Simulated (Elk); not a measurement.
Here is an Elk 11.2.3 (patched build) calculation.

File elk.in:

```
tasks
  0
  21

xctype
  100 208 12

rgkmax
  8.0

gmaxvr
  14.0

lmaxapw
  9

lmaxo
  8

nrmtscf
  1.5

nempty
  8

epsengy
  1e-05

maxscl
  120

stype
  3

swidth
  0.001837466

mixtype
  1

beta0
  0.15

metagga
  .true.

plot1d
  10 80
  0.0 0.0 0.0
  0.5 0.0 0.5
  0.5 0.25 0.75
  0.375 0.375 0.75
  0.0 0.0 0.0
  0.5 0.5 0.5
  0.625 0.25 0.625
  0.5 0.25 0.75
  0.5 0.5 0.5
  0.375 0.375 0.75

sppath
  './'

avec
  0.00000000000 4.03500936172 4.03500936172
  4.03500936172 0.00000000000 4.03500936172
  4.03500936172 4.03500936172 0.00000000000

atoms
  2
  'Ga.in'
  1
  0.0000000000 0.0000000000 0.0000000000   0.000 0.000 0.000
  'N.in'
  1
  0.5000000000 0.5000000000 0.5000000000   0.000 0.000 0.000

ngridk
  11 11 11
```

The input Ga.in:

```
 'Ga'                                       : spsymb
 'gallium'                                  : spname
  -31.0000                                  : spzn
   127097.2539                              : spmass
  0.359211E-06    2.1500    55.5610    500    : rminsp, rmt, rmaxsp, nrmt
  11                                        : nstsp
   1   0   1   2.00000  T                   : nsp, lsp, ksp, occsp, spcore
   2   0   1   2.00000  T
   2   1   1   2.00000  T
   2   1   2   4.00000  T
   3   0   1   2.00000  T
   3   1   1   2.00000  T
   3   1   2   4.00000  T
   3   2   2   4.00000  F
   3   2   3   6.00000  F
   4   0   1   2.00000  F
   4   1   1   1.00000  F
   1                                        : apword
    0.1500   0  F                           : apwe0, apwdm, apwve
   0                                        : nlx
   4                                        : nlorb
   0   2                                    : lorbl, lorbord
    0.1500   0  F                           : lorbe0, lorbdm, lorbve
    0.1500   1  F
   1   2                                    : lorbl, lorbord
    0.1500   0  F                           : lorbe0, lorbdm, lorbve
    0.1500   1  F
   2   2                                    : lorbl, lorbord
    0.1500   0  F                           : lorbe0, lorbdm, lorbve
    0.1500   1  F
   2   2                                    : lorbl, lorbord
    0.1500   0  F                           : lorbe0, lorbdm, lorbve
   -0.7036   0  T
```

File N.in:

```
 'N'                                        : spsymb
 'nitrogen'                                 : spname
  -7.00000                                  : spzn
   25532.65216                              : spmass
  0.755929E-06    1.6100    34.9411    300    : rminsp, rmt, rmaxsp, nrmt
   4                                        : nstsp
   1   0   1   2.00000  T                   : nsp, lsp, ksp, occsp, spcore
   2   0   1   2.00000  F
   2   1   1   1.00000  F
   2   1   2   2.00000  F
   1                                        : apword
    0.1500   0  F                           : apwe0, apwdm, apwve
   0                                        : nlx
   3                                        : nlorb
   0   2                                    : lorbl, lorbord
    0.1500   0  F                           : lorbe0, lorbdm, lorbve
    0.1500   1  F
   1   2                                    : lorbl, lorbord
    0.1500   0  F                           : lorbe0, lorbdm, lorbve
    0.1500   1  F
   0   2                                    : lorbl, lorbord
    0.1500   0  F                           : lorbe0, lorbdm, lorbve
   -0.6770   0  T
```

Potentials or basis: APW+lo.

The run is started by

```bash
$ OMP_NUM_THREADS=2 elk
```

Task: Estimate the band gap along the path.

Result: 2.19 eV, indirect (least direct gap 3.51 eV).

Task: What does it give for the band gap on the k mesh?

Result: 2.34 eV, indirect (least direct gap 3.51 eV).

Levels at the corners of the path, in eV from the valence-band top:
| point | band 6 | band 7 | band 8 | band 9 | band 10 | band 11 | band 12 | band 13 |
| --- | --- | --- | --- | --- | --- | --- | --- | --- |
| Γ | -14.00 | -0.41 | -0.41 | -0.41 | 3.11 | 15.13 | 15.13 | 15.13 |
| X | -11.60 | -6.42 | -2.71 | -2.71 | 2.19 | 8.62 | 13.31 | 16.15 |
| W | -11.85 | -4.80 | -4.80 | -3.82 | 6.19 | 11.22 | 11.41 | 11.41 |
| K | -11.99 | -5.54 | -4.99 | -1.89 | 4.53 | 9.94 | 12.43 | 13.99 |
| Γ | -14.00 | -0.41 | -0.41 | -0.41 | 3.11 | 15.13 | 15.13 | 15.13 |
| L | -13.84 | -7.41 | -0.20 | -0.20 | 5.79 | 10.44 | 10.44 | 10.75 |
| U | -11.99 | -5.54 | -4.99 | -1.89 | 4.53 | 9.94 | 12.43 | 13.99 |
| W | -11.85 | -4.80 | -4.80 | -3.82 | 6.19 | 11.22 | 11.41 | 11.41 |
| L | -13.84 | -7.41 | -0.20 | -0.20 | 5.79 | 10.44 | 10.44 | 10.75 |
| K | -11.99 | -5.54 | -4.99 | -1.89 | 4.53 | 9.94 | 12.43 | 13.99 |

Caveat: this is a model potential without an energy functional, so only levels have meaning; the mesh misses the band edges, which the band path finds closer together; some core charge leaks from the spheres.

Run time: the TB-mBJ band structure behind this (2 atoms in its input) took 75 s of wall time on 2 threads of Arm Neoverse V2. The host was shared with other jobs, which can slow a run.
